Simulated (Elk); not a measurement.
# CdSe (F-43m) in Elk: band structure with TB-mBJ

Aim: the band structure of CdSe with TB-mBJ.

Program: Elk 11.2.3 (patched build). These are calculated values, not measurements. Logs are shortened: lines on timing, memory, paths and dates and some standing lists are left out, and cuts for length are marked.

## (1) Starting point

It takes space group F-43m (No. 216, cubic). Conventional cell: a = 6.141 Å, b = 6.141 Å, c = 6.141 Å, α = 90.00°, β = 90.00°, γ = 90.00°. Cd (site symmetry -43m) is surrounded by 4 Se at 2.66 Å. Around Se (site symmetry -43m) lie 4 Cd at 2.66 Å.

Measurements of this composition are mostly on another form, of space group No. 186.

## (2) Band structure, TB-mBJ

File elk.in:

```
tasks
  0
  21

xctype
  100 208 12

rgkmax
  8.0

gmaxvr
  14.0

lmaxapw
  9

lmaxo
  8

nrmtscf
  1.5

nempty
  8

epsengy
  1e-05

maxscl
  120

stype
  3

swidth
  0.001837466

mixtype
  1

beta0
  0.15

metagga
  .true.

plot1d
  10 80
  0.0 0.0 0.0
  0.5 0.0 0.5
  0.5 0.25 0.75
  0.375 0.375 0.75
  0.0 0.0 0.0
  0.5 0.5 0.5
  0.625 0.25 0.625
  0.5 0.25 0.75
  0.5 0.5 0.5
  0.375 0.375 0.75

sppath
  './'

avec
  0.00000000000 5.80197169368 5.80197169368
  5.80197169368 0.00000000000 5.80197169368
  5.80197169368 5.80197169368 0.00000000000

atoms
  2
  'Cd.in'
  1
  0.0000000000 0.0000000000 0.0000000000   0.000 0.000 0.000
  'Se.in'
  1
  0.2500000000 0.2500000000 0.2500000000   0.000 0.000 0.000

ngridk
  8 8 8
```

File Cd.in:

```
 'Cd'                                       : spsymb
 'cadmium'                                  : spname
  -48.0000                                  : spzn
   204912.7176                              : spmass
  0.288675E-06    2.4500    41.8471    600    : rminsp, rmt, rmaxsp, nrmt
  15                                        : nstsp
   1   0   1   2.00000  T                   : nsp, lsp, ksp, occsp, spcore
   2   0   1   2.00000  T
   2   1   1   2.00000  T
   2   1   2   4.00000  T
   3   0   1   2.00000  T
   3   1   1   2.00000  T
   3   1   2   4.00000  T
   3   2   2   4.00000  T
   3   2   3   6.00000  T
   4   0   1   2.00000  T
   4   1   1   2.00000  F
   4   1   2   4.00000  F
   4   2   2   4.00000  F
   4   2   3   6.00000  F
   5   0   1   2.00000  F
   1                                        : apword
    0.1500   0  F                           : apwe0, apwdm, apwve
   0                                        : nlx
   5                                        : nlorb
   0   2                                    : lorbl, lorbord
    0.1500   0  F                           : lorbe0, lorbdm, lorbve
    0.1500   1  F
   1   2                                    : lorbl, lorbord
    0.1500   0  F                           : lorbe0, lorbdm, lorbve
    0.1500   1  F
   2   2                                    : lorbl, lorbord
    0.1500   0  F                           : lorbe0, lorbdm, lorbve
    0.1500   1  F
   1   2                                    : lorbl, lorbord
    0.1500   0  F                           : lorbe0, lorbdm, lorbve
   -2.3934   0  T
   2   2                                    : lorbl, lorbord
    0.1500   0  F                           : lorbe0, lorbdm, lorbve
   -0.4270   0  T
```

File Se.in:

```
 'Se'                                       : spsymb
 'selenium'                                 : spname
  -34.0000                                  : spzn
   143935.2749                              : spmass
  0.342997E-06    2.2600    37.1314    500    : rminsp, rmt, rmaxsp, nrmt
  12                                        : nstsp
   1   0   1   2.00000  T                   : nsp, lsp, ksp, occsp, spcore
   2   0   1   2.00000  T
   2   1   1   2.00000  T
   2   1   2   4.00000  T
   3   0   1   2.00000  T
   3   1   1   2.00000  T
   3   1   2   4.00000  T
   3   2   2   4.00000  F
   3   2   3   6.00000  F
   4   0   1   2.00000  F
   4   1   1   2.00000  F
   4   1   2   2.00000  F
   1                                        : apword
    0.1500   0  F                           : apwe0, apwdm, apwve
   0                                        : nlx
   5                                        : nlorb
   0   2                                    : lorbl, lorbord
    0.1500   0  F                           : lorbe0, lorbdm, lorbve
    0.1500   1  F
   1   2                                    : lorbl, lorbord
    0.1500   0  F                           : lorbe0, lorbdm, lorbve
    0.1500   1  F
   2   2                                    : lorbl, lorbord
    0.1500   0  F                           : lorbe0, lorbdm, lorbve
    0.1500   1  F
   2   2                                    : lorbl, lorbord
    0.1500   0  F                           : lorbe0, lorbdm, lorbve
   -1.9444   0  T
   0   2                                    : lorbl, lorbord
    0.1500   0  F                           : lorbe0, lorbdm, lorbve
   -0.6402   0  T
```

Potentials or basis: APW+lo.

Run with:

```sh
OMP_NUM_THREADS=4 elk
```

INFO.OUT:

```text
┌─────────────────────────┐
│ Elk code version 11.2.3 │
└─────────────────────────┘

All units are atomic (Hartree, Bohr, etc.)

┌─────────────────────────────────────────────────┐
│ Ground-state run starting from atomic densities │
└─────────────────────────────────────────────────┘

Lattice vectors :
   0.000000000       5.801971694       5.801971694
   5.801971694       0.000000000       5.801971694
   5.801971694       5.801971694       0.000000000

Reciprocal lattice vectors :
 -0.5414698346      0.5414698346      0.5414698346
  0.5414698346     -0.5414698346      0.5414698346
  0.5414698346      0.5414698346     -0.5414698346

Unit cell volume      :    390.6221020
Brillouin zone volume :   0.6350132576

Muffin-tin inner radius fraction :   0.1000000000E-01

Nuclei treated as point charges

Species : 1 (Cd)
 parameters loaded from : Cd.in
 name : cadmium
 nuclear charge    :   -48.00000000
 electronic charge :    48.00000000
 atomic mass :    204912.7176
 muffin-tin radius :    2.450000000
 number of radial points in muffin-tin :   1797
 inner part over the whole radius :   0.9948413318E-02
 number on inner part of muffin-tin    :   1184
 approximate nuclear radius :   0.8708852602E-04
 number of mesh points to nuclear radius :    435
 atomic positions (lattice), magnetic fields (Cartesian) :
  1 :   0.00000000  0.00000000  0.00000000    0.00000000  0.00000000  0.00000000

Species : 2 (Se)
 parameters loaded from : Se.in
 name : selenium
 nuclear charge    :   -34.00000000
 electronic charge :    34.00000000
 atomic mass :    143935.2749
 muffin-tin radius :    2.260000000
 number of radial points in muffin-tin :   1497
 inner part over the whole radius :   0.9919488150E-02
 number on inner part of muffin-tin    :    983
 approximate nuclear radius :   0.7785908700E-04
 number of mesh points to nuclear radius :    352
 atomic positions (lattice), magnetic fields (Cartesian) :
  1 :   0.25000000  0.25000000  0.25000000    0.00000000  0.00000000  0.00000000

Total number of atoms per unit cell :    2
Total muffin-tin volume :    109.9528149
 ratio of muffin-tin to unit cell volume :   0.2814812945
[... 77 lines left out ...]
 Coulomb                     :     -16458.687054751
 Coulomb potential           :     -12901.062327479
 nuclear-nuclear             :     -796.33022867015
 electron-nuclear            :     -18437.782154422
 Madelung                    :     -10008.155891012
 xc potential                :     -719.63198679505
 exchange                    :      0.0000000000000
 correlation                 :      0.0000000000000
 electron entropic           :    -0.44598682906839E-11
 total energy                :     -7923.8609896431
[... 10 lines left out ...]
 core                        :    48.00000000
 valence                     :    34.00000000
 interstitial                :    1.324839829
 muffin-tins (core leakage)
  species : 1 (Cd)
   atom 1                    :    46.45547637     (  0.1611161378E-03)
  species : 2 (Se)
   atom 1                    :    34.21968380     (  0.2812879931E-04)
 total in muffin-tins        :    80.67516017
 total calculated charge     :    81.99991195
 total charge                :    82.00000000
 error                       :   0.8805050388E-04

Tran-Blaha '09 constant c :    1.508579333

┌─────────────────┐
│ Loop number : 2 │
└─────────────────┘

Energies :
 Fermi                       :    -0.22353548939014
 sum of occupied eigenvalues :     -4925.6281297052
 electron kinetic            :      8414.2143261501
 core electron kinetic       :      7993.8760467670
 Coulomb                     :     -16300.580361763
 Coulomb potential           :     -12871.125939441
 nuclear-nuclear             :     -796.33022867015
 electron-nuclear            :     -18151.606093682
 Madelung                    :     -9865.0173920424
 xc potential                :     -468.71651641424
 exchange                    :      0.0000000000000
 correlation                 :      0.0000000000000
 electron entropic           :    -0.10831037111420E-07
 total energy                :     -7886.3660356236
[... 10 lines left out ...]
 core                        :    48.00000000
 valence                     :    34.00000000
 interstitial                :    2.437607836
 muffin-tins (core leakage)
  species : 1 (Cd)
   atom 1                    :    46.60050297     (  0.3326838124E-03)
  species : 2 (Se)
   atom 1                    :    32.96188920     (  0.7508838034E-04)
 total in muffin-tins        :    79.56239216
 total calculated charge     :    81.99968922
 total charge                :    82.00000000
 error                       :   0.3107755893E-03

Tran-Blaha '09 constant c :    1.350965250

RMS change in Kohn-Sham potential (target) :    456.6619377     (   1000000.000    )
Absolute change in total energy (target)   :    37.49495402     (  0.1000000000E-05)

[... 17 loops left out; their totals and residuals stand in TOTENERGY.OUT and RMSDVS.OUT ...]

┌──────────────────┐
│ Loop number : 20 │
└──────────────────┘

Energies :
 Fermi                       :     0.14976038657045
 sum of occupied eigenvalues :     -4780.1212473147
 electron kinetic            :      8364.2786251835
 core electron kinetic       :      7974.5818806239
 Coulomb                     :     -16147.373629027
 Coulomb potential           :     -12815.531092810
 nuclear-nuclear             :     -796.33022867015
 electron-nuclear            :     -17901.504103978
 Madelung                    :     -9739.6080826222
 xc potential                :     -328.86877968819
 exchange                    :      0.0000000000000
 correlation                 :      0.0000000000000
 electron entropic           :    -0.43254465585581E-11
 total energy                :     -7783.0950038438
[... 10 lines left out ...]
 core                        :    48.00000000
 valence                     :    34.00000000
 interstitial                :    3.534509280
 muffin-tins (core leakage)
  species : 1 (Cd)
   atom 1                    :    46.25713239     (  0.5031913432E-03)
  species : 2 (Se)
   atom 1                    :    32.20835833     (  0.1335739167E-03)
 total in muffin-tins        :    78.46549072
 total calculated charge     :    81.99943953
 total charge                :    82.00000000
 error                       :   0.5604682352E-03

Tran-Blaha '09 constant c :    1.275525567

RMS change in Kohn-Sham potential (target) :   0.2231561404E-03 (   1000000.000    )
Absolute change in total energy (target)   :   0.7915195965E-06 (  0.1000000000E-05)

Convergence targets achieved

┌──────────────────┐
│ Loop number : 21 │
└──────────────────┘

Energies :
 Fermi                       :     0.14976038673864
 sum of occupied eigenvalues :     -4780.1212480304
 electron kinetic            :      8364.2786249274
 core electron kinetic       :      7974.5818800791
 Coulomb                     :     -16147.373629812
 Coulomb potential           :     -12815.531092306
 nuclear-nuclear             :     -796.33022867015
 electron-nuclear            :     -17901.504106039
 Madelung                    :     -9739.6080836591
 xc potential                :     -328.86878065158
 exchange                    :      0.0000000000000
 correlation                 :      0.0000000000000
 electron entropic           :    -0.43254467255562E-11
 total energy                :     -7783.0950048848
[... 10 lines left out ...]
 core                        :    48.00000000
 valence                     :    34.00000000
 interstitial                :    3.534509271
 muffin-tins (core leakage)
  species : 1 (Cd)
   atom 1                    :    46.25713241     (  0.5031913346E-03)
  species : 2 (Se)
   atom 1                    :    32.20835832     (  0.1335739173E-03)
 total in muffin-tins        :    78.46549073
 total calculated charge     :    81.99943953
 total charge                :    82.00000000
 error                       :   0.5604682270E-03

Tran-Blaha '09 constant c :    1.275525566

┌──────────────────────────────┐
│ Self-consistent loop stopped │
└──────────────────────────────┘

Warning : core states of species 1 leak from the muffin-tin :   0.5031913346E-03

Warning : core states of species 2 leak from the muffin-tin :   0.1335739173E-03

Wrote STATE.OUT
```

Run time: 80 s. Hardware: 4 threads of Arm Neoverse V2, shared host; peak memory 0.34 GiB.

What came out:

```yaml
Band_gap_on_the_k_mesh: 1.98 eV, direct
Band_gap_along_the_path: 1.98 eV, direct
```

Levels at the corners of the path, in eV from the valence-band top:
```
point  band 15  band 16  band 17  band 18  band 19  band 20
    Γ     0.00     0.00     0.00     1.98     6.80     6.80
    X    -3.45    -1.56    -1.56     4.17     4.61     9.98
    W    -3.32    -1.90    -1.81     5.78     5.96     7.47
    K    -3.36    -2.12    -1.27     4.66     5.92     8.97
    Γ     0.00     0.00     0.00     1.98     6.80     6.80
    L    -3.71    -0.62    -0.62     3.53     7.17     7.17
    U    -3.36    -2.12    -1.27     4.66     5.92     8.97
    W    -3.32    -1.90    -1.81     5.78     5.96     7.47
    L    -3.71    -0.62    -0.62     3.53     7.17     7.17
    K    -3.36    -2.12    -1.27     4.66     5.92     8.97
```

Caveat: this is a model potential without an energy functional, so only levels have meaning; some core charge leaks from the spheres.

## (3) For comparison

An earlier run on the cell as given: functional PBEsol; potentials or basis APW+lo converged; rgkmax 10; k mesh 8 × 8 × 8; occupations fermi-dirac, width 0.05 eV; no spin polarisation.

* Band gap on the k mesh: 0.42 eV, direct
